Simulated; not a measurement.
# Sensitivity of the gradients in Ca₂P₂H₄O₉ to the input

Cell: a structure deposited in the COD, ions relaxed with PBE at fixed cell.

Space group P-1 (No. 2); a = 6.6910, b = 7.3650, c = 8.2870 Å, α = 84.99°, β = 77.04°, γ = 72.73°.

| site | Wyckoff | site symmetry | x | y | z |
| --- | --- | --- | --- | --- | --- |
| Ca1 | 2i | 1 | 0.6896 | 0.7506 | 0.5075 |
| Ca3 | 2i | 1 | 0.7359 | 0.1425 | 0.7589 |
| H5 | 2i | 1 | 0.6980 | 0.5886 | 0.1359 |
| H7 | 2i | 1 | 0.6724 | 0.7738 | 0.0236 |
| H9 | 2i | 1 | 0.6779 | 0.5549 | 0.8596 |
| H11 | 2i | 1 | 0.9020 | 0.4863 | 0.7434 |
| P13 | 2i | 1 | 0.7408 | 0.0084 | 0.1882 |
| P15 | 2i | 1 | 0.8352 | 0.2886 | 0.3538 |
| O17 | 2i | 1 | 0.8250 | 0.4988 | 0.3142 |
| O19 | 2i | 1 | 0.7485 | 0.9788 | 0.0077 |
| O21 | 2i | 1 | 0.7484 | 0.4989 | 0.7490 |
| O23 | 2i | 1 | 0.6086 | 0.6664 | 0.0601 |
| O25 | 2i | 1 | 0.7756 | 0.2185 | 0.1924 |
| O27 | 2i | 1 | 0.6594 | 0.2629 | 0.5011 |
| O29 | 2i | 1 | 0.9116 | 0.8634 | 0.2654 |
| O31 | 2i | 1 | 0.5209 | 0.0113 | 0.3013 |
| O33 | 2i | 1 | 0.0602 | 0.1695 | 0.3694 |

One atom of each set is listed.

Reference run. All values are calculated (DFT, PBE, plane waves and PAW, scalar-relativistic, 420 eV cutoff, Γ-centred 3×3×3 k-points, Fermi–Dirac smearing 0.02 eV), not measured.

Question: The input is changed as follows: `basis.ecutwfc`: not typed → 40.4 Ry; `basis.ecutrho_ratio`: not typed → 6. What happens to V_zz (10²¹ V/m²) and η?

Answer: 

```csv
site,V_zz reference,η reference,V_zz changed,η changed
Ca1,2.87,0.40,2.86,0.40
Ca3,2.28,0.76,2.28,0.76
H5,3.27,0.10,3.24,0.10
H7,2.87,0.10,2.84,0.10
H9,3.13,0.10,3.10,0.10
H11,3.11,0.13,3.08,0.13
P13,5.12,0.50,5.13,0.50
P15,5.39,0.09,5.39,0.09
O23,-11.15,0.95,-11.14,0.95
O25,12.18,0.64,12.20,0.64
O31,8.24,0.19,8.25,0.19
O33,8.77,0.38,8.79,0.38
```

The largest change of V_zz is on H9, from 3.13 to 3.10. In per cent, |V_zz| changes by 0 on Ca, -1 on H, 0 on P, 0 on O (all sites that start above 0.5). The table leaves out 5 of the 17 sites, with |V_zz| up to 11.94; their tensors move by 0.02 at most along any direction. The statements above cover all sites.

On the reference run: The lattice is static: at room temperature water may turn and average the couplings of its hydrogen.

Of two timed runs behind this (inputs of 34 atoms), the shorter took 63 s of wall time and the longer 3.5 min, on one thread of Intel Xeon 6975P-C (Granite Rapids). Launch command: `dft run input.yaml --threads 1 --pin off --max-ram 3072MiB --backend cpu --events-out ev --progress --plain --runs-dir out`. The hosts were shared with other jobs. The program was a development build.
